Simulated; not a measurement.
**W₂B**

Method: r²SCAN, scalar-relativistic; no spin polarisation; PAW, 500 eV, 8×8×8 k-mesh, Gaussian smearing of 0.05 eV. The datasets are the program's generated set soft_2.

```yaml
crystal:
  lattice:
    - [-2.78293, 2.78293, 2.37568]
    - [2.78293, -2.78293, 2.37568]
    - [2.78293, 2.78293, -2.37568]
  atoms:
    - { symbol: B, position: [0.25000, 0.25000, 0.00000] }
    - { symbol: B, position: [0.75000, 0.75000, 0.00000] }
    - { symbol: W, position: [0.67021, 0.17021, 0.84042] }
    - { symbol: W, position: [0.17021, 0.32979, 0.50000] }
    - { symbol: W, position: [0.32979, 0.82979, 0.15958] }
    - { symbol: W, position: [0.82979, 0.67021, 0.50000] }
```

The chain of runs began from a cell as deposited in COD, expanded in volume.

Cell and atoms are those of this level's equilibrium.

The cell has space group I4/mcm (read at 0.01 Å). In it the stress is 0.01, 0.01, 0.01, 0.00, 0.00, 0.00 GPa and the largest force component 0.000 eV/Å. Each change below starts from this cell, without further relaxation. Stress is in GPa, positive in compression, in the order xx, yy, zz, yz, xz, xy; energies are counted from the cell above and are free energies with the smearing's entropy, which match forces and stress in a metal.

**Question.** What happens when atom 2 (B) is moved by 0.20 Å along x?

**Answer.** The energy changes by 259.1 meV per cell, and the force on it along the shift is -2.583 eV/Å (−F/u = 12.92 eV/Å²). Stress: 2.25, 0.64, 1.95, 0.47, 0.00, 0.00.
| atom | Fx (eV/Å) | Fy | Fz |
| --- | --- | --- | --- |
| B1 | -0.076 | 0.000 | 0.000 |
| B2 | -2.583 | 0.000 | 0.000 |
| W3 | 0.468 | -0.304 | 0.344 |
| W4 | 0.862 | 0.442 | 0.568 |
| W5 | 0.862 | -0.442 | -0.568 |
| W6 | 0.468 | 0.304 | -0.344 |
In a harmonic crystal the energy would rise by −½F·u = ½ × 12.92 × 0.20² eV = 258.3 meV, which matches.

**Question.** What stress follows from an engineering strain of 3 % in xx, atoms carried along?

**Answer.** -15.65, -5.95, -6.72, 0.00, 0.00, 0.00 GPa; the energy changes by 111.5 meV per cell.
```tsv
atom	Fx (eV/Å)	Fy	Fz
B1	0.000	0.000	0.000
B2	0.000	0.000	0.000
W3	0.073	-0.106	0.000
W4	-0.073	-0.106	0.000
W5	-0.073	0.106	0.000
W6	0.073	0.106	0.000
```
The change of the stress over the strain gives a clamped-atom stiffness of about 522 GPa for this component, a secant value that lies under the elastic constant in tension and over it in compression, by several per cent for each per cent of strain.
In a harmonic crystal the energy would rise by V(½Cε² − σ₀ε), with σ₀ the stress of the unstrained cell, = 107.8 meV, close to the run's value; the rest has the sign of the anharmonic part, which a secant stiffness overstates.

**Question.** All atoms and the cell are disturbed at random:
```
CELL_PARAMETERS angstrom
-2.78133 2.74174 2.39424
2.76766 -2.77350 2.41544
2.80243 2.79460 -2.43145
ATOMIC_POSITIONS crystal
B 0.24983 0.25044 0.99493
B 0.75537 0.75483 0.01038
W 0.67188 0.16824 0.84358
W 0.16486 0.32058 0.49292
W 0.32920 0.82760 0.15596
W 0.82885 0.67831 0.50222
```
Give the energy change, the stress and the forces.

**Answer.** 78.0 meV per cell; stress -1.69, -0.06, -4.25, 1.93, 1.01, -0.96 GPa.
| atom | Fx (eV/Å) | Fy | Fz |
| --- | --- | --- | --- |
| B1 | 0.121 | 0.217 | 0.077 |
| B2 | -0.588 | -0.436 | -0.196 |
| W3 | -0.055 | -0.481 | 0.053 |
| W4 | 0.702 | 0.160 | 0.611 |
| W5 | 0.380 | 0.063 | -0.011 |
| W6 | -0.561 | 0.476 | -0.535 |

Scalar-relativistic only: spin–orbit splittings of the heavy atoms' levels are missing.

Boron sits in a stiff cage of tungsten. When one B is displaced across the boron chain, the W atoms take up nearly all the reaction, while the other B feels only -0.076 eV/Å. This fits strong W 5d–B 2p bonding, though a sideways shift barely tests B–B stretching along the chain.

The near-perfect harmonic energy hides marked anharmonicity in the individual contacts. By the symmetry of the boron site, all four W atoms would feel the same x force in linear response, yet they split into 0.862 and 0.468 eV/Å. The larger value belongs to those whose more x-aligned B contact is compressed, the smaller to those where it is stretched. The same symmetry cancels the cubic term in the total energy.

The large axial stiffness probably reflects well-filled bonding W 5d states together with the W–B network. Under this strain the forces on B vanish by symmetry but those on W do not, so internal relaxation of the metal sublattice would lower the stiffness.

Run times: 4 timed runs behind this (r2SCAN single point; inputs of 6 atoms) needed 8.4 to 39 s of wall time each, on 4 threads of Arm Neoverse V2. Launch command: `dft run input.yaml --threads 4 --pin off --max-ram 7168MiB --backend cpu --events-out ev --progress --plain --runs-dir out`. The hosts were shared, so the times are rough. The program was a development build.
